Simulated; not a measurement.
ZrRh, DFT, PBE, all-electron PAW with datasets made for the crystal, scalar-relativistic, run on 1 thread of Arm Neoverse V1 on a shared host.

The cell is COD entry 1523579, as deposited and not checked against the literature; nothing was relaxed. The listed cell was then made from it by scaling, straining or moving an atom.

Command: `dft run input.yaml --threads 1 --pin off --max-ram 2048MiB --backend cpu --events-out ev --progress --plain --runs-dir out`

```yaml
crystal:
  lattice:
    - [3.295, 0.0, 0.0]
    - [0.0, 3.295, 0.0]
    - [0.0, 0.0, 3.295]
  atoms:
    - { symbol: Zr, position: [0.5, 0.5, 0.5] }
    - { symbol: Rh, position: [0.0052567527, 0.0052567527, 0.0052567527] }
kpoints:
  mp_grid: { grid: [11, 11, 11] }
scf:
  occupations: { method: fermi_dirac, width: 0.05 }
hamiltonian:
  xc: pbe
  pseudopotentials: { kind: all_electron, datasets: crystal }
output:
  forces: true
  stress: true
  eigenvalues: true
  efg: { contact_densities: true }
```

Problem. How large is the problem that the program sets up?

Solution. 146 irreducible k-points, 341 plane waves at Γ, 21 bands.

Problem. About how long does it take, and how much memory does it use?

Solution. 43 s of wall time for 10 SCF iterations, with a peak of 0.76 GiB. Times on shared machines scatter by tens of per cent.

Problem. And the same cell and mesh by full-potential LAPW, asked for forces, stress, eigenvalues, on the same hardware?

Solution. 86 s, peak memory 0.54 GiB.

Problem. And the same cell and mesh by frozen-core PAW, asked for forces, stress, eigenvalues, efg, on the same hardware?

Solution. 9.5 s, peak memory 0.44 GiB.
